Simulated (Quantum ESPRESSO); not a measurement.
# BW: equation of state with LDA

Crystal: BW.

```
CELL_PARAMETERS angstrom
1.58091 -4.24112 0.00000
1.58091 4.24112 0.00000
0.00000 0.00000 3.09513
ATOMIC_POSITIONS crystal
W 0.14461 0.85539 0.25000
W 0.85539 0.14461 0.75000
B 0.43898 0.56102 0.25000
B 0.56102 0.43898 0.75000
```

The cell comes from a database or a generator and needn't be the stable form of this composition.

```
Program             : Quantum ESPRESSO 7.5
Task                : equation of state
Functional          : LDA
Potentials or basis : GBRV 1.5 LDA
Cutoff              : 762 eV
Density cutoff      : 6095 eV
k mesh              : 9 × 9 × 9
Occupations         : fermi-dirac, width 0.05 eV
Spin                : no spin polarisation
```

The equilibrium volume is 10.12 Å³/atom. The bulk modulus at fixed shape and positions is 375 GPa. The pressure derivative of the bulk modulus is 4.2.

Energy against volume, from the lowest point:
| volume (Å³/atom) | energy (meV/atom) |
| --- | --- |
| 9.754 | 16.05 |
| 9.961 | 2.63 |
| 10.169 | 0.00 |
| 10.376 | 7.10 |
| 10.584 | 22.94 |
| 10.791 | 46.65 |
| 10.999 | 77.42 |

All runs of the series together: 4.4 min on 2 threads of Intel(R) Xeon(R) 6975P-C (Granite Rapids), with other jobs on the host.

Caveat: the cell was scaled at fixed shape and fractional positions, which overstates the stiffness of a crystal with free parameters, most of all of layers and chains. Spin-orbit coupling is left out, which matters for the levels of W.
